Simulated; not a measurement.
## How fast does Li move in SiC?

Method: DFT PBE, scalar-relativistic, plane waves, PAW. Run with 420 eV cutoff, 2×2×2 k-mesh, shifted by half a step, Gaussian smearing of 0.02 eV, no spin polarisation.

Host crystal, relaxed:

```
Si C
1.0
     0.00000    2.18986    2.18986
     2.18986    0.00000    2.18986
     2.18986    2.18986    0.00000
Si C
1 1
Direct
  0.25000 0.25000 0.25000
  0.00000 0.00000 0.00000
```

In a supercell of 32 host sites, interstitial Li hops to an equivalent place, moving 3.10 Å. Climbing-image nudged elastic band at fixed cell; the order of the saddle wasn't checked, and the small cell leaves errors of about a tenth of an eV.

```tsv
image	path (Å)	E − E(0) (eV)
0	0.00	0.000
1	0.68	1.281
2	1.36	1.886
3	2.04	1.443
4	2.72	1.956
5	3.32	1.058
6	3.91	0.000
```

Problem. What are the barriers forward and back, and what attempt frequency does the shape suggest?

Solution. Forward 1.96 eV, back 1.96 eV, the ends being level. For a sinusoidal profile E_b sin²(πx/l), with the Li atom alone moving, ν = (1/l)√(E_b/2m) = 1.2×10¹³ s⁻¹, within an order of magnitude of the customary 10¹³ s⁻¹; a true prefactor needs the vibrations at the minimum and at the saddle.

Problem. With ν = 10¹³ s⁻¹, give the forward jump rate along this one path, the wait 1/k for that jump, the diffusivity D ≈ l²k and the distance √(Dt) covered in an hour at 300, 600 and 1000 K, taking the host as solid throughout.

Solution. k = ν exp(−E_b/k_BT):
```csv
T (K),k (1/s),wait (s),D (cm²/s),√(Dt) in 1 h (nm)
300,1.4×10⁻²⁰,7.2×10¹⁹,1.3×10⁻³⁵,2.2×10⁻⁹
600,3.7×10⁻⁴,2692,3.6×10⁻¹⁹,0.36
1000,1386,7.2×10⁻⁴,1.3×10⁻¹²,692
```

D = l²k holds for six equivalent jumps in three dimensions (z l²k/6) and is a scale otherwise. Long-range transport needs a connected net of such jumps, and traps slow it. D is that of an interstitial already there. An error of 0.1 eV in the barrier changes k by a factor of 48 at 300 K and 3.2 at 1000 K.

Cost: 1 run of about 6 core-minutes, on Intel Xeon 6975P-C (Granite Rapids) (shared hosts).